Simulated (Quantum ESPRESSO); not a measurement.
# MnO (Fm-3m) in Quantum ESPRESSO: single point with PBEsol+U

Aim: the single point of MnO with PBEsol+U.

Everything below comes from runs of Quantum ESPRESSO 7.5. Logs are shortened: lines on timing, memory, paths and dates and some standing lists are left out, and cuts for length are marked.

### 1 Starting point

The structure is cubic, space group Fm-3m (No. 225). The conventional cell has a = 4.444 Å, b = 4.444 Å, c = 4.444 Å, α = 90.00°, β = 90.00°, γ = 90.00°. Mn (site symmetry m-3m) has 6 O at 2.22 Å as nearest neighbours. O (site symmetry m-3m) is surrounded by 6 Mn at 2.22 Å.

### 2 Single point, PBEsol+U

The input, pw.in:

```
&CONTROL
  calculation = 'scf'
  prefix = 'pwscf'
  outdir = './tmp'
  pseudo_dir = './pseudo'
  tprnfor = .true.
  tstress = .true.
  disk_io = 'low'
/
&SYSTEM
  ibrav = 0
  nat = 2
  ntyp = 2
  ecutwfc = 96
  nbnd = 20
  occupations = 'smearing'
  smearing = 'gaussian'
  degauss = 0.00367493
/
&ELECTRONS
  conv_thr = 8d-08
  electron_maxstep = 100
  mixing_beta = 0.7
  mixing_ndim = 20
/
ATOMIC_SPECIES
Mn    54.9380 Mn.upf
O     15.9990 O.upf
CELL_PARAMETERS angstrom
   0.0000000000    2.2220003300    2.2220003300
   2.2220003300    0.0000000000    2.2220003300
   2.2220003300    2.2220003300    0.0000000000
ATOMIC_POSITIONS crystal
Mn     0.0000000000    0.0000000000    0.0000000000
O      0.5000000000    0.5000000000    0.5000000000
K_POINTS automatic
7 7 7 0 0 0
HUBBARD {ortho-atomic}
U Mn-3d 2.0
```

The input, pp_density.in:

```
&INPUTPP
  prefix = 'pwscf'
  outdir = './tmp'
  filplot = 'density.dat'
  plot_num = 0
/
&PLOT
  nfile = 1
  filepp(1) = 'density.dat'
  iflag = 3
  output_format = 6
  fileout = 'density.cube'
/
```

The input, pp_potential.in:

```
&INPUTPP
  prefix = 'pwscf'
  outdir = './tmp'
  filplot = 'potential.dat'
  plot_num = 11
/
&PLOT
  nfile = 1
  filepp(1) = 'potential.dat'
  iflag = 3
  output_format = 6
  fileout = 'potential.cube'
/
```

The input, pp_elf.in:

```
&INPUTPP
  prefix = 'pwscf'
  outdir = './tmp'
  filplot = 'elf.dat'
  plot_num = 8
/
&PLOT
  nfile = 1
  filepp(1) = 'elf.dat'
  iflag = 3
  output_format = 6
  fileout = 'elf.cube'
/
```

Potentials or basis: PseudoDojo 0.4.1 SR PBEsol standard.

Launch:

```console
$ OMP_NUM_THREADS=1 mpirun -n 2 pw.x -nk 2 -in pw.in > pw.out
$ OMP_NUM_THREADS=1 mpirun -n 1 pp.x -in pp_density.in > pp_density.out
$ OMP_NUM_THREADS=1 mpirun -n 1 pp.x -in pp_potential.in > pp_potential.out
$ OMP_NUM_THREADS=1 mpirun -n 1 pp.x -in pp_elf.in > pp_elf.out
```

pw.out:

```text
This program is part of the open-source Quantum ESPRESSO suite
     for quantum simulation of materials; please cite
[... 6 lines left out ...]
     using ibrav=0 with symmetry is DISCOURAGED, use correct ibrav instead

     K-points division:     npool     =       2
     Subspace diagonalization in iterative solution of the eigenvalue problem:
     a serial algorithm will be used

     G-vector sticks info
     --------------------
     sticks:   dense  smooth     PW     G-vecs:    dense   smooth      PW
     Sum         931     931    283                18883    18883    3119

     Using Slab Decomposition

     bravais-lattice index     =            0
     lattice parameter (alat)  =       5.9382  a.u.
     unit-cell volume          =     148.0672 (a.u.)^3
     number of atoms/cell      =            2
     number of atomic types    =            2
     number of electrons       =        21.00
     number of Kohn-Sham states=           20
     kinetic-energy cutoff     =      96.0000  Ry
     charge density cutoff     =     384.0000  Ry
     scf convergence threshold =      8.0E-08
     mixing beta               =       0.7000
     number of iterations used =           20  plain     mixing
     Exchange-correlation= PBESOL
                           (   1   4  10   8   0   0   0)
     Hubbard projectors: ortho-atomic
     Hubbard parameters of DFT+U (Dudarev formulation) in eV:
     U(Mn-3d) =  2.0000

     Internal variables: lda_plus_u =T, lda_plus_u_kind = 0

     Internal variables: orbital_resolved =F, hub_pot_fix =F, apply_U = F

     celldm(1)=   5.938243  celldm(2)=   0.000000  celldm(3)=   0.000000
     celldm(4)=   0.000000  celldm(5)=   0.000000  celldm(6)=   0.000000

     crystal axes: (cart. coord. in units of alat)
               a(1) = (   0.000000   0.707107   0.707107 )
               a(2) = (   0.707107   0.000000   0.707107 )
               a(3) = (   0.707107   0.707107   0.000000 )

     reciprocal axes: (cart. coord. in units 2 pi/alat)
               b(1) = ( -0.707107  0.707107  0.707107 )
               b(2) = (  0.707107 -0.707107  0.707107 )
               b(3) = (  0.707107  0.707107 -0.707107 )

     PseudoPot. # 1 for Mn read from file:
     Mn.upf
     Pseudo is Norm-conserving + core correction, Zval = 15.0
     Generated using ONCVPSP code by D. R. Hamann
     Using radial grid of 1448 points,  6 beta functions with:
                l(1) =   0
                l(2) =   0
                l(3) =   1
                l(4) =   1
                l(5) =   2
                l(6) =   2

     PseudoPot. # 2 for O  read from file:
     O.upf
     Pseudo is Norm-conserving + core correction, Zval =  6.0
     Generated using ONCVPSP code by D. R. Hamann
     Using radial grid of  936 points,  5 beta functions with:
                l(1) =   0
                l(2) =   0
                l(3) =   1
                l(4) =   1
                l(5) =   2

     atomic species   valence    mass     pseudopotential
     Mn               15.00    54.93800     Mn( 1.00)
     O                 6.00    15.99900     O ( 1.00)

     48 Sym. Ops., with inversion, found

   Cartesian axes

     site n.     atom                  positions (alat units)
         1        Mn     tau(   1) = (   0.0000000   0.0000000   0.0000000  )
         2        O      tau(   2) = (   0.7071068   0.7071068   0.7071068  )

     number of k points=    20  Gaussian smearing, width (Ry)=  0.0037
                       cart. coord. in units 2pi/alat
        k(    1) = (   0.0000000   0.0000000   0.0000000), wk =   0.0058309
        k(    2) = (   0.1010153   0.1010153  -0.1010153), wk =   0.0466472
        k(    3) = (   0.2020305   0.2020305  -0.2020305), wk =   0.0466472
        k(    4) = (   0.3030458   0.3030458  -0.3030458), wk =   0.0466472
        k(    5) = (   0.2020305  -0.0000000   0.0000000), wk =   0.0349854
        k(    6) = (   0.3030458   0.1010153  -0.1010153), wk =   0.1399417
[... 12 lines left out ...]
        k(   19) = (  -0.1010153  -0.5050763   0.7071068), wk =   0.1399417
        k(   20) = (  -0.0000000  -0.4040610   0.6060915), wk =   0.1399417

     Dense  grid:    18883 G-vectors     FFT dimensions: (  40,  40,  40)

     Initial potential from superposition of free atoms

     starting charge      20.9995, renormalised to      21.0000

     STARTING HUBBARD OCCUPATIONS:

     =================== HUBBARD OCCUPATIONS ===================
     ------------------------ ATOM    1 ------------------------
     Tr[ns(  1)] =   5.00000
     eigenvalues:
       0.500  0.500  0.500  0.500  0.500
     eigenvectors (columns):
       1.000  0.000  0.000  0.000  0.000
       0.000  1.000  0.000  0.000  0.000
       0.000  0.000  1.000  0.000  0.000
       0.000  0.000  0.000  1.000  0.000
       0.000  0.000  0.000  0.000  1.000
     occupation matrix ns (before diag.):
       0.500  0.000  0.000  0.000  0.000
       0.000  0.500  0.000  0.000  0.000
       0.000  0.000  0.500  0.000  0.000
       0.000  0.000  0.000  0.500  0.000
       0.000  0.000  0.000  0.000  0.500

     Number of occupied Hubbard levels =    5.0000

     Atomic wfc used for Hubbard projectors are orthogonalized

     Starting wfcs are   14 randomized atomic wfcs +    6 random wfcs

     Self-consistent Calculation

     iteration #  1     ecut=    96.00 Ry     beta= 0.70
     Davidson diagonalization with overlap
     ethr =  1.00E-02,  avg # of iterations =  4.7

     =================== HUBBARD OCCUPATIONS ===================
     ------------------------ ATOM    1 ------------------------
     Tr[ns(  1)] =   5.46565
     eigenvalues:
       0.258  0.258  0.739  0.739  0.739
     eigenvectors (columns):
       0.729 -0.685 -0.000  0.000 -0.000
       0.000  0.000  0.360  0.640  0.678
       0.000  0.000  0.415  0.541 -0.731
      -0.685 -0.729  0.000 -0.000  0.000
      -0.000 -0.000 -0.835  0.545 -0.070
     occupation matrix ns (before diag.):
       0.258 -0.000 -0.000  0.000  0.000
      -0.000  0.739 -0.000  0.000  0.000
      -0.000 -0.000  0.739  0.000  0.000
       0.000  0.000  0.000  0.258 -0.000
       0.000  0.000  0.000 -0.000  0.739

     Number of occupied Hubbard levels =    5.4657

     Threshold (ethr) on eigenvalues was too large:
     Diagonalizing with lowered threshold

     Davidson diagonalization with overlap
     ethr =  8.67E-04,  avg # of iterations =  1.0

     total energy              =    -250.15984842 Ry
     estimated scf accuracy    <       0.18269661 Ry

     iteration #  2     ecut=    96.00 Ry     beta= 0.70
     Davidson diagonalization with overlap
     ethr =  8.70E-04,  avg # of iterations =  2.0
[... 43 lines left out ...]
     total energy              =    -250.26212306 Ry
     estimated scf accuracy    <       0.00000010 Ry

     iteration #  9     ecut=    96.00 Ry     beta= 0.70
     Davidson diagonalization with overlap
     ethr =  4.56E-10,  avg # of iterations =  1.9

     End of self-consistent calculation

     =================== HUBBARD OCCUPATIONS ===================
     ------------------------ ATOM    1 ------------------------
     Tr[ns(  1)] =   5.62195
     eigenvalues:
       0.156  0.156  0.833  0.833  0.833
     eigenvectors (columns):
       0.667  0.745 -0.000 -0.000  0.000
       0.000 -0.000  0.355 -0.598 -0.719
       0.000 -0.000  0.417 -0.587  0.694
      -0.745  0.667  0.000  0.000 -0.000
      -0.000  0.000 -0.837 -0.546  0.041
     occupation matrix ns (before diag.):
       0.156 -0.000  0.000  0.000  0.000
      -0.000  0.833 -0.000  0.000  0.000
       0.000 -0.000  0.833  0.000  0.000
       0.000  0.000  0.000  0.156 -0.000
       0.000  0.000  0.000 -0.000  0.833

     Number of occupied Hubbard levels =    5.6219

          k = 0.0000 0.0000 0.0000 (  2397 PWs)   bands (ev):

   -66.4702 -35.3097 -35.3097 -35.3097  -7.1783   9.1612   9.1612   9.1612
    10.9627  10.9627  10.9627  12.6123  12.6123  13.1232  27.5423  29.9707
    29.9707  29.9707  33.6332  33.6332

          k = 0.1010 0.1010-0.1010 (  2343 PWs)   bands (ev):

   -66.4689 -35.3230 -35.3113 -35.3113  -7.0159   7.9661   8.7112   8.7112
    11.1887  11.1887  11.2144  13.1112  13.1112  14.2400  25.7318  29.2308
    29.2308  30.4002  32.6121  32.6121
[... 7 lines left out ...]
          k = 0.3030 0.3030-0.3030 (  2355 PWs)   bands (ev):

   -66.4642 -35.3765 -35.3181 -35.3181  -6.2846   5.1352   7.5619   7.5619
    11.9661  11.9661  12.1592  14.7307  14.7307  16.9833  21.4572  25.7620
    25.7620  32.1165  34.9108  34.9108

          k = 0.2020-0.0000 0.0000 (  2337 PWs)   bands (ev):

   -66.4684 -35.3221 -35.3145 -35.3145  -6.9699   7.6879   8.7462   8.7462
    10.7222  11.5313  11.5313  12.6990  12.9844  14.9747  26.0738  28.4927
    28.4927  28.9397  32.8928  36.1925

          k = 0.3030 0.1010-0.1010 (  2339 PWs)   bands (ev):

   -66.4660 -35.3440 -35.3192 -35.3181  -6.6759   6.5951   8.0805   8.2742
    10.8608  11.8740  11.8881  13.2328  13.6544  16.4919  24.0306  26.1480
    27.3950  29.5285  34.1781  35.6740
[... 19 lines left out ...]
          k =-0.0000-0.2020 0.2020 (  2347 PWs)   bands (ev):

   -66.4670 -35.3373 -35.3198 -35.3121  -6.7853   6.9730   8.2106   8.2471
    11.2466  11.4845  11.7485  12.9225  14.0168  15.6465  24.4965  26.2321
    29.1085  30.5347  32.1569  34.2345

          k = 0.4041-0.0000 0.0000 (  2365 PWs)   bands (ev):

   -66.4642 -35.3490 -35.3254 -35.3254  -6.5419   6.3543   8.3229   8.3229
    10.2098  12.1684  12.1684  12.8974  13.3597  17.5579  24.0643  24.8792
    27.3251  27.3251  37.4688  38.2099

          k = 0.5051 0.1010-0.1010 (  2356 PWs)   bands (ev):

   -66.4623 -35.3625 -35.3330 -35.3289  -6.3193   6.0805   7.6695   8.0622
    10.4872  12.2366  12.2804  13.3632  13.6561  18.5821  22.2701  23.6646
    26.9363  28.3856  37.2220  37.9605

          k =-0.1010-0.5051 0.5051 (  2354 PWs)   bands (ev):

   -66.4616 -35.3649 -35.3447 -35.3272  -6.1741   6.0397   6.8799   7.7500
    11.2301  12.1117  12.2493  13.6706  14.1493  19.9180  21.0949  22.3633
    26.6192  29.9313  34.9017  37.8786

          k = 0.0000-0.4041 0.4041 (  2333 PWs)   bands (ev):

   -66.4625 -35.3605 -35.3455 -35.3215  -6.2233   5.8970   6.9436   7.6211
    11.8389  11.9185  12.1028  13.4057  14.7375  19.2445  21.9991  22.0221
    26.6873  32.0698  32.6606  36.3441

          k = 0.6061-0.0000 0.0000 (  2349 PWs)   bands (ev):

   -66.4608 -35.3696 -35.3340 -35.3340  -6.2570   6.1318   8.2031   8.2031
     9.8242  12.3130  12.3130  13.0604  13.3687  18.8023  21.4640  24.3777
    27.2076  27.2076  37.6675  39.1375

          k =-0.0000-0.6061 0.6061 (  2356 PWs)   bands (ev):

   -66.4605 -35.3689 -35.3410 -35.3333  -6.1935   6.2415   7.4786   8.0412
    10.3386  12.2555  12.3025  13.4123  13.4215  19.3959  21.2185  23.2719
    27.0809  28.0506  37.1315  38.0746

          k = 0.4041 0.2020 0.0000 (  2359 PWs)   bands (ev):

   -66.4638 -35.3561 -35.3316 -35.3209  -6.4215   6.1047   7.6711   7.8371
    11.0144  12.1185  12.1565  13.1809  14.2264  17.8692  23.2870  23.4675
    27.0040  29.7640  35.3920  36.4457

          k =-0.2020-0.4041 0.6061 (  2352 PWs)   bands (ev):

   -66.4622 -35.3656 -35.3394 -35.3254  -6.2077   5.8401   7.1077   7.5960
    11.5067  11.9984  12.2426  13.6147  14.4272  19.3153  21.3796  22.9526
    26.0643  31.3777  33.5237  37.7280
[... 7 lines left out ...]
          k =-0.0000-0.4041 0.6061 (  2347 PWs)   bands (ev):

   -66.4610 -35.3566 -35.3533 -35.3321  -6.1487   6.5634   6.6090   7.4959
    11.4464  11.8683  12.2986  13.3746  14.1159  20.7717  21.5109  21.6279
    25.4589  31.1599  33.2230  39.3851

     the Fermi energy is    12.2292 ev

!    total energy              =    -250.26212307 Ry
     estimated scf accuracy    <       0.00000002 Ry
     smearing contrib. (-TS)   =      -0.00088627 Ry
     internal energy E=F+TS    =    -250.26123680 Ry

     The total energy is F=E-TS. E is the sum of the following terms:
     one-electron contribution =    -103.00422632 Ry
     hartree contribution      =      62.73364130 Ry
     xc contribution           =     -44.24047838 Ry
     ewald contribution        =    -165.85022436 Ry
     Hubbard energy            =       0.10005096 Ry

     convergence has been achieved in   9 iterations

     Forces acting on atoms (cartesian axes, Ry/au):

     atom    1 type  1   force =    -0.00000000    0.00000000    0.00000000
     atom    2 type  2   force =     0.00000000   -0.00000000   -0.00000000

     Total force =     0.000000     Total SCF correction =     0.000000

     Computing stress (Cartesian axis) and pressure

          total   stress  (Ry/bohr**3)                   (kbar)     P=     -390.12
  -0.00265198   0.00000000   0.00000000         -390.12        0.00        0.00
   0.00000000  -0.00265198   0.00000000            0.00     -390.12        0.00
  -0.00000000   0.00000000  -0.00265198           -0.00        0.00     -390.12

=------------------------------------------------------------------------------=
   JOB DONE.
=------------------------------------------------------------------------------=
```

It took 11 s on 2 MPI ranks of Intel Xeon Platinum 8488C (Sapphire Rapids), shared host; peak memory 0.16 GiB.

Results:

- Free energy: -3404.9896 eV
- Pressure: -39.0 GPa
- Band gap on the k mesh: none (metal or under the smearing width)

Levels at points of the mesh, in eV from the Fermi level:
| k point | band 8 | band 9 | band 10 | band 11 | band 12 | band 13 | band 14 | band 15 |
| --- | --- | --- | --- | --- | --- | --- | --- | --- |
| (0.00, 0.00, 0.00) | -3.07 | -1.27 | -1.27 | -1.27 | 0.38 | 0.38 | 0.89 | 15.31 |

Eigenvalues of the final occupation matrices:
| site | spin | trace | eigenvalues |
| --- | --- | --- | --- |
| Mn 1 3d | each | 2.81 | 0.16 0.16 0.83 0.83 0.83 |

Caveat: the k mesh is coarse; the pressure on the cell as given is tens of GPa; an odd number of electrons without spin polarisation forces a metal; a magnetic or distorted state may lie lower; the run has no spin polarisation; U without spin polarisation on a metal has little footing. Spin polarisation is off, so any magnetic state and its effect on volume and gap are missing.
